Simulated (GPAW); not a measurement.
# LuN (Fm-3m) in GPAW: single point with PBE

Aim: the single point of LuN with PBE.

Everything below comes from runs of GPAW 26.7.0. Logs are shortened: lines on timing, memory, paths and dates and some standing lists are left out, and cuts for length are marked. The log counts tension as positive stress, the text compression.

## 1. The crystal as given

Symmetry: Fm-3m, No. 225, cubic system. The conventional cell has a = 4.766 Å, b = 4.766 Å, c = 4.766 Å, α = 90.00°, β = 90.00°, γ = 90.00°. Around Lu (site symmetry m-3m) lie 6 N at 2.38 Å. N (site symmetry m-3m) has 6 Lu at 2.38 Å as nearest neighbours.

## 2. Single point, PBE

The input, run.py:

```python
from ase.io import read
from gpaw import PW
from gpaw.dft import DFT

atoms = read('LuN.xyz')

dft = DFT(atoms,
          mode=PW(800),
          xc='PBE',
          kpts={'size': (10, 10, 10), 'gamma': True},
          occupations={'name': 'fermi-dirac', 'width': 0.05},
          nbands=29,
          convergence={'density': 1e-05, 'energy': 1e-05},
          maxiter=150,
          txt='gpaw.txt')
print(f'Energy: {dft.calculate_energy():.6f} eV')
print('Forces (eV/A):')
print(dft.calculate_forces().round(4))
print('Stress (eV/A^3):', dft.calculate_stress().round(6))
dft.write_gpw_file('gs.gpw')
```

The input, LuN.xyz:

```xyz
2
Lattice="0.0000000000 2.3830000000 2.3830000000 2.3830000000 0.0000000000 2.3830000000 2.3830000000 2.3830000000 0.0000000000" Properties=species:S:1:pos:R:3 pbc="T T T"
Lu     0.0000000000      0.0000000000      0.0000000000
N      2.3830000000      2.3830000000      2.3830000000
```

Potentials or basis: GPAW PAW data sets (gpaw-data 1.2.1), pw.

Started as:

```bash
OMP_NUM_THREADS=1 python run.py
```

gpaw.txt:

```text
Diagonalizing LCAO Hamiltonian
Converting LCAO to pw mode

               N

       Lu

Atoms  # Å, Bohr magnetons
|   | symbol |        x |        y |        z |    initial magnetic moments |
|---|--------|----------|----------|----------|-----------------------------|
| 0 |     Lu | 0.000000 | 0.000000 | 0.000000 | ( 0.0000,  0.0000,  0.0000) |
| 1 |      N | 2.383000 | 2.383000 | 2.383000 | ( 0.0000,  0.0000,  0.0000) |

Unit cell  # Å
| periodic |        x |        y |        z |  lengths |    angles |
|----------|----------|----------|----------|----------|-----------|
|      yes | 0.000000 | 2.383000 | 2.383000 | 3.370071 | 60.000000 |
|      yes | 2.383000 | 0.000000 | 2.383000 | 3.370071 | 60.000000 |
|      yes | 2.383000 | 2.383000 | 0.000000 | 3.370071 | 60.000000 |

Number of symmetries: 48
Symmetry operations  # r_c * U_cc + t_c -> r_c
|    | kind |            matrix            |
|----|------|------------------------------|
|  0 |  σ   |  1, 0, 0,  1, 0,-1,  1,-1, 0 |
|  1 |  C2  |  1, 0, 0,  1,-1, 0,  1, 0,-1 |
|  2 |  E   |  1, 0, 0,  0, 1, 0,  0, 0, 1 |
|  3 |  σ   |  1, 0, 0,  0, 0, 1,  0, 1, 0 |
|  4 |  C4  |  1, 0,-1,  1, 0, 0,  1,-1, 0 |
|  5 |  S6  |  1, 0,-1,  1,-1, 0,  1, 0, 0 |
|  6 |  σ   |  1, 0,-1,  0, 1,-1,  0, 0,-1 |
|  7 |  C3  |  1, 0,-1,  0, 0,-1,  0, 1,-1 |
|  8 |  S6  |  1,-1, 0,  1, 0, 0,  1, 0,-1 |
|  9 |  C4  |  1,-1, 0,  1, 0,-1,  1, 0, 0 |
| 10 |  C3  |  1,-1, 0,  0,-1, 1,  0,-1, 0 |
| 11 |  σ   |  1,-1, 0,  0,-1, 0,  0,-1, 1 |
| 12 |  σ   |  0, 1, 0,  1, 0, 0,  0, 0, 1 |
| 13 |  C4  |  0, 1, 0,  0, 1,-1, -1, 1, 0 |
| 14 |  C3  |  0, 1, 0,  0, 0, 1,  1, 0, 0 |
| 15 |  S6  |  0, 1, 0, -1, 1, 0,  0, 1,-1 |
| 16 |  C2  |  0, 1,-1,  1, 0,-1,  0, 0,-1 |
| 17 |  σ   |  0, 1,-1,  0, 1, 0, -1, 1, 0 |
| 18 |  S4  |  0, 1,-1,  0, 0,-1,  1, 0,-1 |
| 19 |  C4  |  0, 1,-1, -1, 1, 0,  0, 1, 0 |
| 20 |  C3  |  0, 0, 1,  1, 0, 0,  0, 1, 0 |
| 21 |  σ   |  0, 0, 1,  0, 1, 0,  1, 0, 0 |
| 22 |  S6  |  0, 0, 1,  0,-1, 1, -1, 0, 1 |
| 23 |  C4  |  0, 0, 1, -1, 0, 1,  0,-1, 1 |
| 24 |  S4  |  0, 0,-1,  1, 0,-1,  0, 1,-1 |
| 25 |  C3  |  0, 0,-1,  0, 1,-1,  1, 0,-1 |
| 26 |  C2  |  0, 0,-1,  0,-1, 0, -1, 0, 0 |
| 27 |  S6  |  0, 0,-1, -1, 0, 0,  0,-1, 0 |
| 28 |  S4  |  0,-1, 1,  1,-1, 0,  0,-1, 0 |
| 29 |  C4  |  0,-1, 1,  0, 0, 1, -1, 0, 1 |
| 30 |  C2  |  0,-1, 1,  0,-1, 0,  1,-1, 0 |
| 31 |  σ   |  0,-1, 1, -1, 0, 1,  0, 0, 1 |
| 32 |  C3  |  0,-1, 0,  1,-1, 0,  0,-1, 1 |
| 33 |  S6  |  0,-1, 0,  0, 0,-1, -1, 0, 0 |
| 34 |  S4  |  0,-1, 0,  0,-1, 1,  1,-1, 0 |
| 35 |  C2  |  0,-1, 0, -1, 0, 0,  0, 0,-1 |
| 36 |  C2  | -1, 1, 0,  0, 1, 0,  0, 1,-1 |
| 37 |  S6  | -1, 1, 0,  0, 1,-1,  0, 1, 0 |
| 38 |  S4  | -1, 1, 0, -1, 0, 1, -1, 0, 0 |
| 39 |  C3  | -1, 1, 0, -1, 0, 0, -1, 0, 1 |
| 40 |  S6  | -1, 0, 1,  0, 0, 1,  0,-1, 1 |
| 41 |  C2  | -1, 0, 1,  0,-1, 1,  0, 0, 1 |
| 42 |  C3  | -1, 0, 1, -1, 1, 0, -1, 0, 0 |
| 43 |  S4  | -1, 0, 1, -1, 0, 0, -1, 1, 0 |
| 44 |  C2  | -1, 0, 0,  0, 0,-1,  0,-1, 0 |
| 45 |  i   | -1, 0, 0,  0,-1, 0,  0, 0,-1 |
| 46 |  σ   | -1, 0, 0, -1, 1, 0, -1, 0, 1 |
| 47 |  C2  | -1, 0, 0, -1, 0, 1, -1, 1, 0 |

BZ-sampling:
  Number of BZ points: 1000
  Number of IBZ points: 47

  Monkhorst-Pack size: [10, 10, 10]
  Monkhorst-Pack shift: [0.05, 0.05, 0.05]

K-points  # in reciprocal-cell coordinates
|     |                                coordinates |     weight |
|-----|--------------------------------------------|------------|
|   0 | (  0.00000000,   0.00000000,   0.00000000) | 0.00100000 |
|   1 | (  0.10000000,   0.10000000,   0.00000000) | 0.00600000 |
|   2 | (  0.10000000,   0.10000000,   0.10000000) | 0.00800000 |
|   3 | (  0.20000000,   0.10000000,   0.10000000) | 0.01200000 |
|   4 | (  0.20000000,   0.20000000,   0.00000000) | 0.00600000 |
|   5 | (  0.20000000,   0.20000000,   0.10000000) | 0.02400000 |
|   6 | (  0.20000000,   0.20000000,   0.20000000) | 0.00800000 |
|   7 | (  0.30000000,   0.20000000,   0.10000000) | 0.02400000 |
|   8 | (  0.30000000,   0.20000000,   0.20000000) | 0.02400000 |
|   9 | (  0.30000000,   0.30000000,   0.00000000) | 0.00600000 |
| ... |                                            |            |
|  46 | (  0.50000000,   0.50000000,   0.50000000) | 0.00400000 |

Plane wave coefficients: 1411
Cutoff: 800.0 eV

Spin-components: 1 (collinear spins)
Bands:           29
Projectors:      13
Spin-degeneracy: 2
Datatype:        complex128

Density:
  Valence electrons: 30.0
  Components: 1
  Grid points: [24 24 24]
  Charge: 0.0  # |e|

Potential:
  Grid points: [24 24 24]

species:
  Lu:
    name:    Lutetium
    Z:       71.0
    valence: 25
    core:    46
    charge:  0.0  # [|e|]
    compensation charges:
      type: gauss
      rc: 0.35  # [Å]
      lmax: 2
    cutoffs:
      filter: 1.17  # [Å]
      core: 1.59  # [Å]
    projectors
    | kind |    occ | energy [eV] | rcut [Å] |
    |------|--------|-------------|----------|
    |   5s |  2.000 |     -61.058 |    1.164 |
    |   6s |  2.000 |      -4.659 |    1.164 |
    |   5p |  6.000 |     -31.661 |    1.164 |
    |   6p |  0.000 |      -1.345 |    1.164 |
    |   5d |  1.000 |      -1.749 |    1.164 |
    |   4f | 14.000 |      -9.614 |    1.164 |
    |    d |        |      25.463 |    1.164 |
    |    f |        |      17.597 |    1.164 |

    Using partial waves for Lu as LCAO basis

  N:
    name:    Nitrogen
    Z:       7.0
    valence: 5
    core:    2
    charge:  0.0  # [|e|]
    compensation charges:
      type: gauss
      rc: 0.18  # [Å]
      lmax: 2
    cutoffs:
      filter: 1.11  # [Å]
      core: 0.96  # [Å]
    projectors
    | kind |    occ | energy [eV] | rcut [Å] |
    |------|--------|-------------|----------|
    |   2s |  2.000 |     -18.583 |    0.603 |
    |   2p |  3.000 |      -7.089 |    0.529 |
    |    s |        |       8.629 |    0.603 |
    |    p |        |      20.123 |    0.529 |
    |    d |        |       0.000 |    0.577 |

    Using partial waves for N as LCAO basis

Reference energy: -397768.956652  # eV

eigensolver:
  PPCG
  Converge bands: occupied
  niter=2

density mixing:
  MSR1-Mixer
  Pratt-step length: 0.05
  Maximum mixing coefficient: 0.75
  Old densities: 10
  SVD Regularization: 0.005
  Good broyden scale: 1.0
  Trust region scale: 1.0
  Backstep threshold: 4.0
  History deletion threshold: 6.0
  Fourier metric: weight=20.0, sigma=0.015

occupation numbers:
  Fermi-Dirac:
    width: 0.0500  # eV

poisson solver:
  ecut: 6400.0  # eV

xc functional:
[... 9 lines left out ...]
|iter     | |      energy | eigst |  dens |
|---------|-|-------------|-------|-------|
|iter:   1| |  -18.157913 | -0.75 |       |
|iter:   2| |  -17.448237 | -2.79 | -1.09 |
|iter:   3| |  -15.993231 | -1.83 | -1.16 |
|iter:   4| |  -15.988546 | -3.57 | -1.76 |
|iter:   5| |  -15.992169 | -3.43 | -1.95 |
|iter:   6| |  -15.991935 | -4.95 | -3.11 |
|iter:   7| |  -15.991939c| -5.56 | -3.26 |
|iter:   8| |  -15.991946c| -6.71 | -3.72 |
|iter:   9| |  -15.991945c| -7.52c| -4.60 |
|iter:  10| |  -15.991945c| -8.54c| -5.06c|
SCF steps: 10
Energy contributions relative to reference atoms: (reference = -397768.956652)

Energy contributions:
  Kinetic:           8.997806
  Coulomb:          -9.161186
  Zero:             -0.087855
  External:          0.000000
  Xc:              -15.740443
  Entropy:          -0.000533
  Spinorbit:         0.000000
  ----------------------------
  Free energy:     -15.992212
  Extrapolated:    -15.991945

Forces  # eV/Ang
|        x |        y |       z |
|----------|----------|---------|
| -0.00000 | -0.00000 | 0.00000 |  # Lu   0
|  0.00000 |  0.00000 | 0.00000 |  # N    1

Stress tensor  # eV/Ang^3
|        x |        y |        z |
|----------|----------|----------|
| 0.003423 | 0.000000 | 0.000000 |
| 0.000000 | 0.003423 | 0.000000 |
| 0.000000 | 0.000000 | 0.003423 |

Writing to gs.gpw (mode='')

  __  _  _
 | _ |_)|_||  |
 |__||  | ||/\| - 26.7.0

Input parameters:
  mode=PW(ecut=800.0),
  convergence={'density': 1e-05, 'energy': 1e-05},
  kpts=MonkhorstPack(size=(10, 10, 10), gamma=True),
  maxiter=150,
  nbands=29,
  occupations=Occupations(name='fermi-dirac', width=0.05),
  xc=XC(name='PBE')
# Writing to gs.gpw (mode='')
```

Wall time 38 s (1 thread of Arm Neoverse V2, shared host); peak memory 0.21 GiB.

Results:

```
Free energy            : -15.9922 eV
Pressure               : -0.5 GPa
Band gap on the k mesh : none (metal or under the smearing width)
```

Levels at points of the mesh, in eV from the Fermi level:
| k point | band 11 | band 12 | band 13 | band 14 | band 15 | band 16 | band 17 | band 18 | band 19 | band 20 |
| --- | --- | --- | --- | --- | --- | --- | --- | --- | --- | --- |
| (0.00, 0.00, 0.00) | -3.20 | -3.20 | 0.04 | 0.04 | 0.04 | 3.24 | 3.24 | 3.24 | 3.34 | 5.49 |
| (0.50, 0.50, 0.00) | -3.25 | -3.25 | -2.41 | -0.63 | -0.63 | -0.04 | 7.49 | 7.55 | 8.78 | 8.78 |
| (0.50, 0.50, 0.50) | -3.23 | -3.20 | -3.20 | -2.72 | -2.72 | 5.98 | 6.64 | 6.92 | 6.92 | 11.20 |

Caveat: one-centre terms of the f shell are cut off. Spin-orbit coupling is left out, which matters for the levels of Lu.
